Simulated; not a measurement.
**Convergence of CaTl3 with the plane-wave cutoff**

The calculation used DFT PBE, scalar-relativistic, plane waves, PAW.

```yaml
crystal:
  lattice:
    - [4.79400, 0.00000, 0.00000]
    - [0.00000, 4.79400, 0.00000]
    - [0.00000, 0.00000, 4.79400]
  atoms:
    - { symbol: Ca, position: [0.00000, 0.00000, 0.00000] }
    - { symbol: Tl, position: [0.00000, 0.50000, 0.50000] }
    - { symbol: Tl, position: [0.50000, 0.00000, 0.50000] }
    - { symbol: Tl, position: [0.50000, 0.50000, 0.00000] }
```

```json
{"Γ-centred k-mesh": "10×10×10", "occupation rule": "Gaussian smearing, 0.1 eV", "spin treatment": "unpolarised", "valence charge of the PAW sets": "Ca 10, Tl 13"}
```

The atoms stay fixed while the plane-wave cutoff is varied. ΔE is the energy extrapolated to zero smearing, less that of the reference run (600 eV). The cell isn't necessarily relaxed at this level. Spin–orbit coupling is left out. Pressure is positive in compression and holds a correction for the finite cutoff (Pulay stress).

```tsv
cutoff (eV)	ΔE (meV/atom)	P (GPa)	plane waves at Γ
200	3907	2.14	739
250	573	1.92	1021
300	48.6	2.19	1309
350	3.01	2.11	1647
420	1.15	2.09	2109
500	0.07	2.09	2801
600	0.00	2.09	3743
```

Timing: 7 timed runs behind this (PBE single point; inputs of 4 atoms) took 2.2 to 9 s of wall time each (median 4.1 s), on 2 threads (processor not recorded). The program was a development build.
